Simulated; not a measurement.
Crystal: GaAs.

```
As Ga
1.0
     3.99359    0.00000    0.00000
    -1.99680    3.45855    0.00000
     0.00000    0.00000    6.58611
As Ga
2 2
Direct
  0.66667 0.33333 0.87402
  0.33333 0.66667 0.37402
  0.66667 0.33333 0.49998
  0.33333 0.66667 0.99998
```

Measurements of this composition are mostly on another form, of space group No. 216.

| Quantity | Value |
| --- | --- |
| Program | unnamed code |
| Task | relaxation of cell and atoms |
| Functional | LDA |
| Potentials or basis | built-in PAW |
| Cutoff | 420 eV (not typed: the program's choice for these potentials) |
| k mesh | 8 × 8 × 4 |
| Occupations | fermi-dirac, width 0.05 eV |
| Spin | no spin polarisation |

At the start: volume 22.74 Å³/atom.

Q: How do energy, volume and symmetry change on relaxing?

A: It ends after 4 steps and the volume is 21.96 Å³/atom (-3.4 %); space group P6_3mc (No. 186, to 0.05 Å).

Step by step:
```csv
step,energy change (eV),largest force (eV/Å),volume (Å³)
1,0.0000,0.0003,90.97
2,-0.0236,0.0022,88.32
3,-0.0242,0.0017,87.84
4,-0.0236,0.0017,87.84
```

Final structure:
```
As Ga
1.0
     3.94736    0.00000    0.00000
    -1.97368    3.41851    0.00000
     0.00000    0.00000    6.50967
As Ga
2 2
Direct
  0.66667 0.33333 0.87391
  0.33333 0.66667 0.37391
  0.66667 0.33333 0.50009
  0.33333 0.66667 0.00009
```

Caveat: the plane-wave basis is chosen anew once the cell has moved, so the energies of steps on either side of that aren't comparable; the PAW data sets come from PBE, with cores solved anew for the run's functional, which leaves a small shift of forces and pressure.

Cost: the LDA cell relaxation behind this (4 atoms in its input) took 20 s (wall time) on 2 threads of Intel Xeon at 2.5 GHz (Skylake/Cascade Lake), with a peak memory of 0.4 GiB. Command: `dft run input.yaml --threads 2 --pin off --max-ram 5632MiB --backend cpu --events-out ev --progress --plain --runs-dir out`. The host was shared, and the program was a development build.
